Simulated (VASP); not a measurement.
Wanted: the native input for a VASP 6.6.1 run.

```yaml
Task: Born charges and dielectric tensor
Functional: LDA
Potentials_or_basis: VASP PAW LDA potentials, release 64 (Si, O)
Cutoff: 600 eV
k_mesh: 6 × 6 × 4
Occupations: gaussian, width 0.02 eV
Spin: no spin polarisation
Further_INCAR_settings: ALGO = Normal; EDIFF = 1e-08; IBRION = 8; NSW = 1
```

The structure of SiO2 lies in POSCAR:

```
SiO2
1.0
    5.0100000000      0.0000000000      0.0000000000
   -2.5050000000      4.3387872700      0.0000000000
    0.0000000000      0.0000000000      5.4700000000
Si O
3 6
Direct
    0.4666000000      0.0000000000      0.3333333300
    0.0000000000      0.4666000000      0.6666666700
    0.5334000000      0.5334000000      0.0000000000
    0.4275000000      0.1874000000      0.1287000000
    0.8126000000      0.2401000000      0.4620333300
    0.7599000000      0.5725000000      0.7953666700
    0.1874000000      0.4275000000      0.8713000000
    0.2401000000      0.8126000000      0.5379666700
    0.5725000000      0.7599000000      0.2046333300
```

One way to write it, as run:

INCAR

```
SYSTEM = SiO2
PREC = Accurate
ENCUT = 600
EDIFF = 1E-8
ISMEAR = 0
SIGMA = 0.02
LREAL = .FALSE.
LASPH = .TRUE.
NELM = 80
ALGO = Normal
ISIF = 2
LWAVE = .FALSE.
LCHARG = .FALSE.
LEPSILON = .TRUE.
IBRION = 8
NSW = 1
```

KPOINTS

```
regular mesh
0
G
  6 6 4
  0 0 0
```

Potentials or basis: VASP PAW LDA potentials, release 64 (Si, O).

Command:

```bash
$ cat potpaw_LDA.64/Si/POTCAR potpaw_LDA.64/O/POTCAR > POTCAR
$ mpirun -np 1 vasp_std > vasp.out
```

Results of the run:

- Band gap on the k mesh: 4.95 eV, indirect (least direct gap 5.37 eV)
- Electronic dielectric tensor (diagonal): 2.42, 2.42, 2.49
- Born charges (mean of the diagonal): Si +3.33; O -1.67 e
- Highest phonon frequency at Γ, LO-TO splitting left out: 1317 cm⁻¹

Caveat: the cell was measured hot, at 923 K.

Wall time 42 min on 1 thread of Intel(R) Xeon(R) Platinum 8488C (Sapphire Rapids), with other jobs on the host, peak memory 0.8 GiB.
